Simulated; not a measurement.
## TiSe under changes of volume

One of the cells (17.058 Å³/atom); the others are scaled copies at fixed shape and fractional positions:

```xyz
4
Lattice="3.5590 0.0000 0.0000 -1.7795 3.0822 0.0000 0.0000 0.0000 6.2200" Properties=species:S:1:pos:R:3 pbc="T T T"
Se    1.7795    1.0274    4.6650
Se    0.0000    2.0548    1.5550
Ti    0.0000    0.0000    3.1100
Ti    0.0000    0.0000    0.0000
```

| Property | Result |
| --- | --- |
| Program | unnamed code |
| Functional | PBE |
| Potentials or basis | all-electron LAPW, scalar-relativistic |
| Cutoff | 268 eV (chosen from the basis error) |
| Basis error allowed | 0.001 eV/atom |
| k mesh | 9 × 9 × 5 |
| Occupations | fermi-dirac, width 0.05 eV |
| Spin | no spin polarisation |

| volume (Å³/atom) | energy over the lowest point (meV/atom) | pressure (GPa) |
| --- | --- | --- |
| 16.034 | 65.41 | 13.7 |
| 16.375 | 39.96 | 10.4 |
| 16.716 | 21.36 | 7.3 |
| 17.058 | ? | ? |
| 17.399 | 1.96 | 2.1 |
| 17.740 | 0.00 | -0.1 |
| 18.081 | 2.50 | -2.1 |

Problem. What does the run at 17.058 Å³/atom give?

Solution. Energy over the lowest point 8.89 meV/atom; pressure 4.6 GPa.

Worked out: A Birch-Murnaghan fit of order 3 (a polynomial in V^(-2/3)) to the other rows has its minimum at 17.71 Å³/atom with B0 = V·E''(V) = 110 GPa and B' = 4.5 at fixed shape and positions, which overstates the stiffness. It gives 8.88 meV/atom at 17.058 Å³/atom, against the run's 8.89, and -dE/dV = 4.5 GPa, against 4.6.

Energies are extrapolated to zero smearing.

Cost: 7 timed runs behind this (PBE single point; inputs of 4 atoms) took 26 to 27 s of wall time each (median 27 s), on 2 threads of Intel Xeon at 2.5 GHz (Skylake/Cascade Lake). Launch command: `dft run input.yaml --threads 2 --pin off --max-ram 6144MiB --backend cpu --events-out ev --progress --plain --runs-dir out`. The hosts were shared with other jobs. The program was a development build.
